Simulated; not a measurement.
# In2Se3: how the settings move a single-point run

Question: which choices in the input matter for In2Se3?

Method: reference: DFT, PBE, plane waves, PAW.

3 further runs of the same task are left out: 2 that didn't finish, 1 set aside as unsound or not needed. Runs told in other sessions of the task aren't counted.

### Step 1. The structure to begin with

The structure is trigonal, space group P-3m1 (No. 164). Conventional cell: a = 3.958 Å, b = 3.958 Å, c = 9.538 Å, α = 90.00°, β = 90.00°, γ = 120.00°. Around In (site symmetry 3m) lie 6 Se at 2.64 to 2.95 Å. Around Se (site symmetry -3m) lie 6 In at 2.95 Å. Around Se (site symmetry 3m) lie 3 In at 2.64 Å.

The space group P-3m1 holds at a tolerance of 0.01 Å; at 0.001 Å the coordinates give P-1. 

Structure file:

```
CELL_PARAMETERS angstrom
3.95784 0.00086 -0.00312
1.97806 3.42818 -0.00624
0.00898 0.01538 9.53830
ATOMIC_POSITIONS crystal
In 0.33334 0.33342 0.80520
In 0.66666 0.66658 0.19480
Se 0.00000 0.00000 0.00000
Se 0.33332 0.33313 0.33398
Se 0.66668 0.66687 0.66602
```

### Step 2. Reference

File input.yaml:

```yaml
crystal:
  lattice:
    - [3.9578356317, 0.0008596462, -0.0031158946]
    - [1.9780640441, 3.4281810442, -0.0062370757]
    - [0.0089807321, 0.0153751362, 9.5383021459]
  atoms:
    - { symbol: In, position: [0.3333369849, 0.3334247201, 0.805196803] }
    - { symbol: In, position: [0.6666630151, 0.6665752799, 0.194803197] }
    - { symbol: Se, position: [0.0, 0.0, 0.0] }
    - { symbol: Se, position: [0.3333246397, 0.3331269819, 0.3339781199] }
    - { symbol: Se, position: [0.6666753603, 0.6668730181, 0.6660218801] }
kpoints:
  mp_grid: { grid: [6, 6, 2] }
hamiltonian:
  xc: pbe
scf:
  occupations: { method: fermi_dirac, width: 0.02 }
  n_extra_bands: 5
output:
  forces: true
  stress: true
  eigenvalues: true
  write_density: true
  write_potential: true
  elf: true
  volumetric_format: npy
```

Run with:

```console
> dft run input.yaml --threads 4 --pin off --max-ram 4608MiB --backend cpu --events-out ev --progress --plain --runs-dir out
```

Output, shortened:

```text
Warning: RAYON_NUM_THREADS=4 ignored (pool sized by the plan → 4); use --threads N
scf.n_extra_bands = 5 over 37 filled bands (N_el = 74.0): the run solves 42 bands
[...]
Pseudopotentials: kind: paw
Pseudopotential: In, paw, valence charge 13, recommended cutoff 420 eV (normal), In.paw
Pseudopotential: Se, paw, valence charge 16, recommended cutoff 420 eV (normal), Se.paw
Functional definition: PBE
[...]
Crystal: 5 atoms, lattice volume = 129.402 Å³
Basis set: ecut = 420 eV, 2563 PW (Γ), exchange–correlation on 54×54×128 points (8 copies of the dense FFT grid, shifted against one another)
Bands: 42, of which v1, the nominal top of the filled ones, is band 37 counted from 1 (36 counted from 0)
Symmetry: 2 space group operations
Space group: P-1 (ITA 2), of the structure as read, at distance tolerance 5.1e-5 Å
k-points: 40 of 72
[...]
SCF iter   1: F=—  HF=-27605.250024 eV  |F-HF|=—  |Δ(HF+E_count)|=         —  Δρ=1.21e-3  dr2=4.50e-3  ethr=1.77e-3  ⟨swp⟩=6.7  Hψ=6428  notcnv=0
[...]
SCF iter   7: F=-27605.246970 eV  HF=-27605.246970 eV  |F-HF|=4.73e-10  |Δ(HF+E_count)|=   2.06e-8  Δρ=2.63e-6  dr2=8.53e-9  ethr=1.35e-10  ⟨swp⟩=12.1  Hψ=12715  notcnv=0
[...]
SCF converged after 7 iterations
Free energy (F): -27605.246970 eV
[...]
E sigma→0 (E₀):  -27605.245512 eV
Entropy (-TS):   -0.002916 eV (-0.583 meV/atom)
Fermi energy:    7.802503 eV
[...]
--- Forces (eV/Å), atoms counted from 1 ---
  atom   1  In     0.00023792     0.00039330     0.14807155
  atom   2  In    -0.00023792    -0.00039330    -0.14807155
  atom   3  Se     0.00000000     0.00000000     0.00000000
  atom   4  Se     0.00032136     0.00054060     0.25572421
  atom   5  Se    -0.00032136    -0.00054060    -0.25572421
[...]
--- Stress (GPa, compression-positive) ---
        2.922688       0.000677      -0.000486
        0.000677       2.920534      -0.000807
       -0.000486      -0.000807       2.569474
  P = ⅓ Tr σ = 2.8042 GPa (28.042 kbar)
--- Band table (eV; the first three rows and the last of 40) ---
[...]
```

Wall time 7.4 s (4 threads of Arm Neoverse N1, shared host); peak memory 0.55 GiB.

### Step 3. Variant: occupations.width 0.2

input.yaml: that of step 2 with these lines changed.

```diff
@@ -16,3 +16,3 @@
 scf:
-  occupations: { method: fermi_dirac, width: 0.02 }
+  occupations: { method: fermi_dirac, width: 0.2 }
   n_extra_bands: 5
@@ -22,5 +22 @@
   eigenvalues: true
-  write_density: true
-  write_potential: true
-  elf: true
-  volumetric_format: npy
```

Run with:

```console
> dft run input.yaml --threads 4 --pin off --max-ram 4608MiB --backend cpu --events-out ev --progress --plain --runs-dir out
```

Output, shortened:

```text
Warning: RAYON_NUM_THREADS=4 ignored (pool sized by the plan → 4); use --threads N
scf.n_extra_bands = 5 over 37 filled bands (N_el = 74.0): the run solves 42 bands
[...]
[... 4 set-up lines as earlier in the session ...]
[...]
Crystal: 5 atoms, lattice volume = 129.402 Å³
Basis set: ecut = 420 eV, 2563 PW (Γ), exchange–correlation on 54×54×128 points (8 copies of the dense FFT grid, shifted against one another)
Bands: 42, of which v1, the nominal top of the filled ones, is band 37 counted from 1 (36 counted from 0)
[... 2 set-up lines as earlier in the session ...]
k-points: 40 of 72
[...]
SCF iter   1: F=—  HF=-27605.311827 eV  |F-HF|=—  |Δ(HF+E_count)|=         —  Δρ=1.59e-3  dr2=5.82e-3  ethr=1.77e-3  ⟨swp⟩=5.8  Hψ=6134  notcnv=0
[...]
SCF iter   6: F=-27605.308306 eV  HF=-27605.308306 eV  |F-HF|=5.56e-9  |Δ(HF+E_count)|=   3.75e-7  Δρ=4.13e-6  dr2=3.25e-8  ethr=1.35e-10  ⟨swp⟩=5.9  Hψ=7286  notcnv=0
[...]
SCF converged after 6 iterations
Free energy (F): -27605.308306 eV
[...]
E sigma→0 (E₀):  -27605.245055 eV
Entropy (-TS):   -0.126502 eV (-25.300 meV/atom)
Fermi energy:    8.129907 eV
[...]
--- Forces (eV/Å), atoms counted from 1 ---
  atom   1  In     0.00031285     0.00051914     0.21291884
  atom   2  In    -0.00031285    -0.00051914    -0.21291884
  atom   3  Se     0.00000000     0.00000000     0.00000000
  atom   4  Se     0.00038375     0.00064673     0.31929937
  atom   5  Se    -0.00038375    -0.00064673    -0.31929937
[...]
--- Stress (GPa, compression-positive) ---
        3.017353       0.000317      -0.000806
        0.000317       3.016346      -0.001334
       -0.000806      -0.001334       2.576911
  P = ⅓ Tr σ = 2.8702 GPa (28.702 kbar)
--- Band table (eV; the first three rows and the last of 40) ---
[...]
```

It took 5 s on 4 threads of Arm Neoverse N1, shared host; peak memory 0.54 GiB.

Changing the smearing moves the energy by +0.1 meV/atom (σ→0 values), and the largest force goes from 0.26 to 0.32 eV/Å.

### Step 4. Changing settings: n_extra_bands 24

input.yaml: that of step 2 with these lines changed.

```diff
@@ -17,3 +17,3 @@
   occupations: { method: fermi_dirac, width: 0.02 }
-  n_extra_bands: 5
+  n_extra_bands: 24
 output:
@@ -22,5 +22 @@
   eigenvalues: true
-  write_density: true
-  write_potential: true
-  elf: true
-  volumetric_format: npy
```

Run with:

```console
> dft run input.yaml --threads 4 --pin off --max-ram 4608MiB --backend cpu --events-out ev --progress --plain --runs-dir out
```

Output, shortened:

```text
Warning: RAYON_NUM_THREADS=4 ignored (pool sized by the plan → 4); use --threads N
scf.n_extra_bands = 24 over 37 filled bands (N_el = 74.0): the run solves 61 bands
[...]
[... 4 set-up lines as earlier in the session ...]
[...]
Crystal: 5 atoms, lattice volume = 129.402 Å³
Basis set: ecut = 420 eV, 2563 PW (Γ), exchange–correlation on 54×54×128 points (8 copies of the dense FFT grid, shifted against one another)
Bands: 61, of which v1, the nominal top of the filled ones, is band 37 counted from 1 (36 counted from 0)
[... 2 set-up lines as earlier in the session ...]
k-points: 40 of 72
[...]
SCF iter   1: F=—  HF=-27605.250291 eV  |F-HF|=—  |Δ(HF+E_count)|=         —  Δρ=1.20e-3  dr2=4.47e-3  ethr=1.77e-3  ⟨swp⟩=6.0  Hψ=10353  notcnv=0  defer=369
[...]
SCF iter   7: F=-27605.246970 eV  HF=-27605.246970 eV  |F-HF|=3.56e-9  |Δ(HF+E_count)|=   1.22e-8  Δρ=2.44e-6  dr2=6.82e-9  ethr=1.35e-10  ⟨swp⟩=12.6  Hψ=14617  notcnv=0
[...]
SCF converged after 7 iterations
Free energy (F): -27605.246970 eV
[...]
E sigma→0 (E₀):  -27605.245512 eV
Entropy (-TS):   -0.002916 eV (-0.583 meV/atom)
Fermi energy:    7.802495 eV
[...]
--- Forces (eV/Å), atoms counted from 1 ---
  atom   1  In     0.00023851     0.00039357     0.14806074
  atom   2  In    -0.00023851    -0.00039357    -0.14806074
  atom   3  Se     0.00000000     0.00000000     0.00000000
  atom   4  Se     0.00032148     0.00054063     0.25571057
  atom   5  Se    -0.00032148    -0.00054063    -0.25571057
[...]
--- Stress (GPa, compression-positive) ---
        2.922672       0.000676      -0.000486
        0.000676       2.920517      -0.000807
       -0.000486      -0.000807       2.569465
  P = ⅓ Tr σ = 2.8042 GPa (28.042 kbar)
--- Band table (eV; the first three rows and the last of 40) ---
[...]
```

Run time: 7.2 s. Hardware: 4 threads of Arm Neoverse N1, shared host; peak memory 0.61 GiB.

Energy and cycle count are those of the reference, so the change (band count) left the result and the number of cycles as they were.

### Step 5. Changing settings: dr2_threshold 1.0e-12

input.yaml: that of step 2 with these lines changed.

```diff
@@ -18,2 +18,4 @@
   n_extra_bands: 5
+  convergence: { dr2_threshold: 1.0e-12 }
+  max_iter: 67
 output:
@@ -22,5 +24 @@
   eigenvalues: true
-  write_density: true
-  write_potential: true
-  elf: true
-  volumetric_format: npy
```

Run with:

```console
> dft run input.yaml --threads 4 --pin off --max-ram 4608MiB --backend cpu --events-out ev --progress --plain --runs-dir out
```

Output, shortened:

```text
Warning: RAYON_NUM_THREADS=4 ignored (pool sized by the plan → 4); use --threads N
scf.n_extra_bands = 5 over 37 filled bands (N_el = 74.0): the run solves 42 bands
[...]
[... 4 set-up lines as earlier in the session ...]
[...]
Crystal: 5 atoms, lattice volume = 129.402 Å³
Basis set: ecut = 420 eV, 2563 PW (Γ), exchange–correlation on 54×54×128 points (8 copies of the dense FFT grid, shifted against one another)
Bands: 42, of which v1, the nominal top of the filled ones, is band 37 counted from 1 (36 counted from 0)
[... 2 set-up lines as earlier in the session ...]
k-points: 40 of 72
[...]
SCF iter   1: F=—  HF=-27605.250024 eV  |F-HF|=—  |Δ(HF+E_count)|=         —  Δρ=1.21e-3  dr2=4.50e-3  ethr=1.77e-3  ⟨swp⟩=6.7  Hψ=6428  notcnv=0
[...]
SCF iter  11: F=-27605.246970 eV  HF=-27605.246970 eV  |F-HF|=7.28e-12  |Δ(HF+E_count)|=    0.00e0  Δρ=1.38e-8  dr2=1.54e-13  ethr=1.00e-12  ⟨swp⟩=8.9  Hψ=8415  notcnv=0
[...]
SCF converged after 11 iterations
Free energy (F): -27605.246970 eV
[...]
E sigma→0 (E₀):  -27605.245512 eV
Entropy (-TS):   -0.002916 eV (-0.583 meV/atom)
Fermi energy:    7.802492 eV
[...]
--- Forces (eV/Å), atoms counted from 1 ---
  atom   1  In     0.00023816     0.00039304     0.14801825
  atom   2  In    -0.00023816    -0.00039304    -0.14801825
  atom   3  Se     0.00000000     0.00000000     0.00000000
  atom   4  Se     0.00032141     0.00054059     0.25569500
  atom   5  Se    -0.00032141    -0.00054059    -0.25569500
[...]
--- Stress (GPa, compression-positive) ---
        2.922635       0.000676      -0.000486
        0.000676       2.920480      -0.000807
       -0.000486      -0.000807       2.569489
  P = ⅓ Tr σ = 2.8042 GPa (28.042 kbar)
--- Band table (eV; the first three rows and the last of 40) ---
[...]
```

Run time: 7.2 s. Hardware: 4 threads of Arm Neoverse N1, shared host; peak memory 0.54 GiB.

With the changed convergence setting the energy agrees within 0.5 meV/atom.

### Step 6. Variant: dispersion d4

input.yaml: that of step 2 with these lines changed.

```diff
@@ -15,2 +15,3 @@
   xc: pbe
+  dispersion: d4
 scf:
@@ -22,5 +23 @@
   eigenvalues: true
-  write_density: true
-  write_potential: true
-  elf: true
-  volumetric_format: npy
```

Run with:

```console
> dft run input.yaml --threads 4 --pin off --max-ram 4608MiB --backend cpu --events-out ev --progress --plain --runs-dir out
```

Output, shortened:

```text
Warning: RAYON_NUM_THREADS=4 ignored (pool sized by the plan → 4); use --threads N
scf.n_extra_bands = 5 over 37 filled bands (N_el = 74.0): the run solves 42 bands
[...]
[... 4 set-up lines as earlier in the session ...]
[...]
Crystal: 5 atoms, lattice volume = 129.402 Å³
Basis set: ecut = 420 eV, 2563 PW (Γ), exchange–correlation on 54×54×128 points (8 copies of the dense FFT grid, shifted against one another)
Bands: 42, of which v1, the nominal top of the filled ones, is band 37 counted from 1 (36 counted from 0)
[... 2 set-up lines as earlier in the session ...]
k-points: 40 of 72
[...]
SCF iter   1: F=—  HF=-27607.103488 eV  |F-HF|=—  |Δ(HF+E_count)|=         —  Δρ=1.21e-3  dr2=4.50e-3  ethr=1.77e-3  ⟨swp⟩=6.7  Hψ=6428  notcnv=0
[...]
SCF iter   7: F=-27607.100434 eV  HF=-27607.100434 eV  |F-HF|=4.58e-10  |Δ(HF+E_count)|=   2.06e-8  Δρ=2.63e-6  dr2=8.54e-9  ethr=1.35e-10  ⟨swp⟩=8.0  Hψ=7371  notcnv=0
[...]
SCF converged after 7 iterations
Free energy (F): -27607.100434 eV
[...]
E sigma→0 (E₀):  -27607.098975 eV
Entropy (-TS):   -0.002916 eV (-0.583 meV/atom)
Fermi energy:    7.802503 eV
[...]
--- Forces (eV/Å), atoms counted from 1 ---
  atom   1  In     0.00025359     0.00042046     0.16775464
  atom   2  In    -0.00025359    -0.00042046    -0.16775464
  atom   3  Se     0.00000000     0.00000000     0.00000000
  atom   4  Se     0.00032208     0.00054101     0.24837236
  atom   5  Se    -0.00032208    -0.00054101    -0.24837236
[...]
--- Stress (GPa, compression-positive) ---
        0.643324       0.000657      -0.000509
        0.000657       0.641231      -0.000844
       -0.000509      -0.000844       0.285786
  P = ⅓ Tr σ = 0.5234 GPa (5.234 kbar)
--- Band table (eV; the first three rows and the last of 40) ---
[...]
```

Run time: 5.5 s. Hardware: 4 threads of Arm Neoverse N1, shared host; peak memory 0.54 GiB.

The energy moves by -370.7 meV/atom, nearly all of it the dispersion term itself (-370.7 meV/atom); that offset belongs to the model and is no gain or loss of stability; the pressure goes from 2.8 to 0.5 GPa.

### Step 7. Changed: xc lda

input.yaml: that of step 2 with these lines changed.

```diff
@@ -14,3 +14,3 @@
 hamiltonian:
-  xc: pbe
+  xc: lda
 scf:
@@ -22,5 +22 @@
   eigenvalues: true
-  write_density: true
-  write_potential: true
-  elf: true
-  volumetric_format: npy
```

Run with:

```console
> dft run input.yaml --threads 4 --pin off --max-ram 4608MiB --backend cpu --events-out ev --progress --plain --runs-dir out
```

Output, shortened:

```text
Warning: RAYON_NUM_THREADS=4 ignored (pool sized by the plan → 4); use --threads N
scf.n_extra_bands = 5 over 37 filled bands (N_el = 74.0): the run solves 42 bands
[...]
[... 3 set-up lines as earlier in the session ...]
Functional definition: SPW92
[...]
Crystal: 5 atoms, lattice volume = 129.402 Å³
Basis set: ecut = 420 eV, 2563 PW (Γ)
Bands: 42, of which v1, the nominal top of the filled ones, is band 37 counted from 1 (36 counted from 0)
[... 2 set-up lines as earlier in the session ...]
k-points: 40 of 72
[...]
SCF iter   1: F=—  HF=-27066.400587 eV  |F-HF|=—  |Δ(HF+E_count)|=         —  Δρ=7.26e-3  dr2=4.70e-2  ethr=1.77e-3  ⟨swp⟩=6.8  Hψ=6742  notcnv=0
[...]
SCF iter   8: F=-27066.384538 eV  HF=-27066.384538 eV  |F-HF|=1.32e-8  |Δ(HF+E_count)|=   2.53e-8  Δρ=2.12e-6  dr2=1.40e-8  ethr=1.35e-10  ⟨swp⟩=7.7  Hψ=6929  notcnv=0
[...]
SCF converged after 8 iterations
Free energy (F): -27066.384538 eV
[...]
E sigma→0 (E₀):  -27066.383298 eV
Entropy (-TS):   -0.002480 eV (-0.496 meV/atom)
Fermi energy:    7.469994 eV
[...]
--- Forces (eV/Å), atoms counted from 1 ---
  atom   1  In     0.00019242     0.00031524     0.09817338
  atom   2  In    -0.00019242    -0.00031524    -0.09817338
  atom   3  Se     0.00000000     0.00000000     0.00000000
  atom   4  Se     0.00008935     0.00013717    -0.04476741
  atom   5  Se    -0.00008935    -0.00013717     0.04476741
[...]
--- Stress (GPa, compression-positive) ---
       -1.995387       0.000800       0.000012
        0.000800      -1.997921      -0.000002
        0.000012      -0.000002      -2.233284
  P = ⅓ Tr σ = -2.0755 GPa (-20.755 kbar)
--- Band table (eV; the first three rows and the last of 40) ---
[...]
```

Wall time 6 s (4 threads of Arm Neoverse N1, shared host); peak memory 0.52 GiB.

A change of functional puts the total energy on another scale; the pressure goes from 2.8 to -2.1 GPa, the gap on the mesh closes (it was 0.03 eV) and the largest force goes from 0.26 to 0.10 eV/Å. At this fixed cell a lower pressure means that this functional prefers a smaller volume than the reference.

### Step 8. Variant: dispersion d3bj

input.yaml: that of step 2 with these lines changed.

```diff
@@ -15,2 +15,3 @@
   xc: pbe
+  dispersion: d3bj
 scf:
@@ -22,5 +23 @@
   eigenvalues: true
-  write_density: true
-  write_potential: true
-  elf: true
-  volumetric_format: npy
```

Run with:

```console
> dft run input.yaml --threads 4 --pin off --max-ram 4608MiB --backend cpu --events-out ev --progress --plain --runs-dir out
```

Output, shortened:

```text
Warning: RAYON_NUM_THREADS=4 ignored (pool sized by the plan → 4); use --threads N
scf.n_extra_bands = 5 over 37 filled bands (N_el = 74.0): the run solves 42 bands
[...]
[... 4 set-up lines as earlier in the session ...]
[...]
Crystal: 5 atoms, lattice volume = 129.402 Å³
Basis set: ecut = 420 eV, 2563 PW (Γ), exchange–correlation on 54×54×128 points (8 copies of the dense FFT grid, shifted against one another)
Bands: 42, of which v1, the nominal top of the filled ones, is band 37 counted from 1 (36 counted from 0)
[... 2 set-up lines as earlier in the session ...]
k-points: 40 of 72
[...]
SCF iter   1: F=—  HF=-27606.957960 eV  |F-HF|=—  |Δ(HF+E_count)|=         —  Δρ=1.21e-3  dr2=4.50e-3  ethr=1.77e-3  ⟨swp⟩=6.7  Hψ=6428  notcnv=0
[...]
SCF iter   7: F=-27606.954906 eV  HF=-27606.954906 eV  |F-HF|=4.66e-10  |Δ(HF+E_count)|=   2.06e-8  Δρ=2.63e-6  dr2=8.54e-9  ethr=1.35e-10  ⟨swp⟩=8.0  Hψ=7371  notcnv=0
[...]
SCF converged after 7 iterations
Free energy (F): -27606.954906 eV
[...]
E sigma→0 (E₀):  -27606.953448 eV
Entropy (-TS):   -0.002916 eV (-0.583 meV/atom)
Fermi energy:    7.802503 eV
[...]
--- Forces (eV/Å), atoms counted from 1 ---
  atom   1  In     0.00024946     0.00041326     0.16216604
  atom   2  In    -0.00024946    -0.00041326    -0.16216604
  atom   3  Se     0.00000000     0.00000000     0.00000000
  atom   4  Se     0.00032086     0.00053914     0.24917363
  atom   5  Se    -0.00032086    -0.00053914    -0.24917363
[...]
--- Stress (GPa, compression-positive) ---
        0.716409       0.000660      -0.000499
        0.000660       0.714306      -0.000828
       -0.000499      -0.000828       0.360217
  P = ⅓ Tr σ = 0.5970 GPa (5.970 kbar)
--- Band table (eV; the first three rows and the last of 40) ---
[...]
```

Wall time 5.8 s (4 threads of Arm Neoverse N1, shared host); peak memory 0.54 GiB.

The energy moves by -341.6 meV/atom, nearly all of it the dispersion term itself (-341.6 meV/atom); that offset belongs to the model and is no gain or loss of stability; the pressure goes from 2.8 to 0.6 GPa.

### Step 9. Side by side

| run | ending | energy change | pressure (GPa) | gap (eV) | force (eV/Å) | cycles | time |
| --- | --- | --- | --- | --- | --- | --- | --- |
| reference | converged | 0 | 2.8 | 0.03 | 0.26 | 7 | 7.4 s |
| 1: occupations.width 0.2 | converged | +0.1 meV/atom (σ→0) | 2.9 | 0.05 | 0.32 | 6 | 5 s |
| 2: n_extra_bands 24 | converged | 0.0 meV/atom | 2.8 | 0.03 | 0.26 | 7 | 7.2 s |
| 3: dr2_threshold 1.0e-12 | converged | 0.0 meV/atom | 2.8 | 0.03 | 0.26 | 11 | 7.2 s |
| 4: dispersion d4 | converged | -370.7 meV/atom (offset of the dispersion model) | 0.5 | 0.03 | 0.25 | 7 | 5.5 s |
| 5: xc lda | converged | not comparable | -2.1 | 0.00 | 0.10 | 8 | 6 s |
| 6: dispersion d3bj | converged | -341.6 meV/atom (offset of the dispersion model) | 0.6 | 0.03 | 0.25 | 7 | 5.8 s |

Times don't compare one to one where runs were asked for different outputs or read a saved state (see the inputs); cycles may leave out searches for a lower state.

Residual by cycle in the longest SCF loop of each run; runs are numbered as in the table. The quantity is the density residual dr2, in eV.

| cycle | reference | run 1 | run 2 | run 3 | run 4 | run 5 | run 6 |
| --- | --- | --- | --- | --- | --- | --- | --- |
| 1 | 0.0045 | 0.00582 | 0.00447 | 0.0045 | 0.0045 | 0.047 | 0.0045 |
| 2 | 0.00176 | 0.00341 | 0.00167 | 0.00176 | 0.00176 | 0.0191 | 0.00176 |
| 3 | 2.5e-4 | 1.7e-4 | 2.4e-4 | 2.5e-4 | 2.5e-4 | 4.2e-4 | 2.5e-4 |
| 4 | 4.9e-5 | 9.7e-6 | 4.7e-5 | 4.9e-5 | 4.9e-5 | 3.1e-5 | 4.9e-5 |
| 5 | 3.3e-6 | 2.9e-7 | 5.0e-6 | 3.3e-6 | 3.3e-6 | 3.0e-6 | 3.3e-6 |
| 6 | 1.6e-7 | 3.2e-8 | 1.5e-7 | 1.6e-7 | 1.6e-7 | 1.0e-6 | 1.6e-7 |
| 7 | 8.5e-9 | - | 6.8e-9 | 8.6e-9 | 8.5e-9 | 1.3e-7 | 8.5e-9 |
| 8 | - | - | - | 1.1e-9 | - | 1.4e-8 | - |
| 9 | - | - | - | 4.6e-11 | - | - | - |
| 10 | - | - | - | 2.2e-12 | - | - | - |
| 11 | - | - | - | 1.5e-13 | - | - | - |

The pressure spans -2.1 to 2.9 GPa over the reference and the converged variants. The gap spans 0.00 to 0.05 eV over the reference and the converged variants.
